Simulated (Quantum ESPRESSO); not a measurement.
AlAs:

```
As Al
1.0
     0.00000    2.83040    2.83040
     2.83040    0.00000    2.83040
     2.83040    2.83040    0.00000
As Al
1 1
Cartesian
  4.2456 4.2456 4.2456
  0.0000 0.0000 0.0000
```

Base run:

| Item | Value |
| --- | --- |
| Program | Quantum ESPRESSO 7.5 |
| Functional | EV93 |
| Potentials or basis | PseudoDojo 0.4.1 SR PBE standard |
| Cutoff | 1143 eV |
| Density cutoff | 4572 eV |
| k mesh | 8 × 8 × 8 |
| Occupations | fermi-dirac, width 0.05 eV |
| Spin | no spin polarisation |

Its results: band gap on the k mesh 2.29 eV, indirect (least direct gap 2.68 eV); pressure 12.2 GPa.

Problem. After a change of settings the same cell gave: band gap on the k mesh 1.25 eV, indirect (least direct gap 1.83 eV); pressure -1.0 GPa. Which change was it?
A. functional from EV93 to AM05
B. functional from EV93 to SOGGA
C. functional from EV93 to PBE; potentials or basis from PseudoDojo 0.4.1 SR PBE standard to SPMS 1.0 PBE; cutoff from 1143 eV to 952 eV; density cutoff from 4572 eV to 3810 eV
D. functional from EV93 to Q2D

Solution. D.

Caveats: the potentials were made for another functional, which shifts forces and pressure; the potentials were made for a functional far from this one (some runs).

Timing: 8 timed runs behind this (inputs of 2 atoms) took 59 to 63 s of wall time each (median 62 s), on one thread of Arm Neoverse V2. Of these: SOGGA band structure, 59 s; AM05 band structure, 60 s; Q2D band structure, 62 s; PBE band structure, 62 s; EV93 band structure, 63 s. Each time covers all that its run computed. The hosts were shared with other jobs.
